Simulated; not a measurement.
A surface is cut from this relaxed crystal of ZrGa2:

```xyz
6
Lattice="1.9795 -6.4048 0.0000 1.9795 6.4048 0.0000 0.0000 0.0000 4.0930" Properties=species:S:1:pos:R:3 pbc="T T T"
Zr    1.9795   -1.9210    0.0000
Zr    1.9795    1.9210    0.0000
Ga    0.0000    0.0000    0.0000
Ga    1.9795   -4.1264    2.0465
Ga    1.9795    4.1264    2.0465
Ga    1.9795    0.0000    2.0465
```

Miller indices refer to the conventional cell of Cmmm (No. 65), a = 3.959 Å, b = 12.810 Å, c = 4.093 Å, α = 90.00°, β = 90.00°, γ = 90.00°.

Consider the (010) slab of 6 planes, 6.4 Å thick with 15 Å of vacuum as cut; outer planes Ga (top) and Ga (bottom), all atoms relaxed.

These are results of DFT PBEsol, scalar-relativistic, plane waves, PAW, not measurements. Settings: cutoff 420 eV, Γ-centred mesh 9×9×1 on the computed 8-atom cell, Gaussian smearing of 0.10 eV; no spin polarisation. The cell repeats along c with a dipole correction in the vacuum.

The slab isn't stoichiometric (ZrGa3), so its surface energy depends on the chemical potentials; it is given with the excess atoms taken from the element's standard state, a limit at which the compound may itself be unstable, so the figure can be too low.

Problem. Predict the surface energy with the excess atoms taken from the elements.

Solution. 1.26 J/m².

Problem. Give the work function.

Solution. 4.31 eV.

Problem. The top two planes lie 1.921 Å apart in the bulk. How does relaxation change this?

Solution. The spacing becomes 1.978 Å (+3.0 %), and the top plane rumples by 0.020 Å.

Timing: 6 of the runs behind this (inputs of 2 to 8 atoms) took 1.2 s to 5.8 min of wall time each (median 32 s), on 1 to 4 threads (processor not recorded). Among them: PBEsol single point (2 runs, 6 to 8 atoms), 30 to 34 s each on one thread; PBEsol relaxation (8 atoms), 2.8 min on one thread; PBEsol cell relaxation (6 atoms), 5.8 min on one thread. Each time covers all that its run computed. The program was a development build.
